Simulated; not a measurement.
The calculation used DFT PBE, scalar-relativistic, plane waves, PAW. All cells share a 420 eV cutoff and Γ-centred k meshes spaced at most about 0.3 Å⁻¹ (about 0.25 or finer for metals, 2π included). No spin polarisation.

Each guess is relaxed in cell and atoms at zero pressure, on a coarse mesh first where it starts far from rest and then on a converged one. The steps can't lower the symmetry of the start, but it can rise. Energies are static (0 K, no zero-point motion).

Two unrelaxed guesses for AlNi:

A. (collinear spin from parallel moments)

Space group P-6m2 (No. 187). a = 2.658 Å, b = 2.658 Å, c = 4.195 Å, α = 90.00°, β = 90.00°, γ = 120.00°
```json
{"atom": "Al", "site": "1b", "symmetry": "-6m2", "x": "0.0000", "y": "0.0000", "z": "0.5000"}
{"atom": "Ni", "site": "1c", "symmetry": "-6m2", "x": "0.3333", "y": "0.6667", "z": "0.0000"}
```

B. (collinear spin from parallel moments)

Space group P-6m2 (No. 187). a = 2.631 Å, b = 2.631 Å, c = 4.280 Å, α = 90.00°, β = 90.00°, γ = 120.00°
| atom | site | symmetry | x | y | z |
| --- | --- | --- | --- | --- | --- |
| Al | 1f | -6m2 | 0.6667 | 0.3333 | 0.5000 |
| Ni | 1c | -6m2 | 0.3333 | 0.6667 | 0.0000 |

**Question.** Where do they end, and which end is lower?

**Answer.** Both fall into one structure. A: P-6m2 at 12.8 Å³/atom → P-6m2 at 12.6 Å³/atom; B: P-6m2 at 12.8 Å³/atom → P-6m2 at 12.6 Å³/atom. Conventional cell: a = 2.759 Å, c = 3.818 Å. Al has 6 Ni at 2.49 Å and 6 Al at 2.76 Å; Ni is surrounded by 6 Al at 2.49 Å and 6 Ni at 2.76 Å.

```
Al Ni
1.0
     2.75871    0.00000    0.00000
    -1.37936    2.38911    0.00000
     0.00000    0.00000    3.81819
Al Ni
1 1
Direct
  0.00000 0.00000 0.50000
  0.33333 0.66667 0.00000
```

Ends held by symmetry can be saddle points. This end isn't the lowest form computed: that has the caesium chloride type, space group Pm-3m (No. 221), is reached from a cell as deposited in COD and lies 187 meV/atom below it. Some types were kept out of the candidates beforehand, so the set may lack a known form.
